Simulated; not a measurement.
## Al₂O₃: opening a crack plane

Al₂O₃, R3m, a = 3.003 Å, c = 17.340 Å. This isn't the usual stable structure of the compound. The program: r2SCAN, PAW, 500 eV, Γ-centred 9×9×2 mesh on 15 atoms, Gaussian smearing 0.05 eV; no spin polarisation. One cut on (00-1) per cell of 15 atoms is opened rigidly by x, between planes of O and Al+O that stand 1.94 Å apart; y is the energy per area (7.809 Å², 1 eV/Å² = 16.02 J/m²).

```
x (Å) y (J/m²)
 0.00     0.000
 0.25     0.428
 0.50     1.278
 0.75         ?
 1.00     3.135
 1.50     4.671
 2.00     5.690
 3.00     6.598
 4.50     7.004
 6.00     7.150
```

**Question.** Fit the universal binding curve y = W[1 − (1 + x/l) e^(−x/l)] to the other rows, give the peak stress, and predict the missing value.

**Answer.** Least squares gives W = 7.09 J/m² and l = 0.665 Å. The stress dy/dx peaks at x = l with W/(e l) = 39.2 GPa, for rigid faces. The last row already stands above W and still climbs, so W understates the work of separation; the faces are unlike and the gap shrinks from 5.1 to 0.0 eV, as in the field across a polar cut, whose slow tail the form lacks. At x = 0.75: x/l = 1.128, y = 2.206 J/m². The run gave 2.222 J/m², so the fit is 0.016 J/m² too low, within the rms miss on the fitted rows (0.040 J/m²).

Cost: 12 runs of about 7.8 core-minutes in all, on Intel Xeon Platinum 8259CL (Skylake/Cascade Lake) (shared hosts).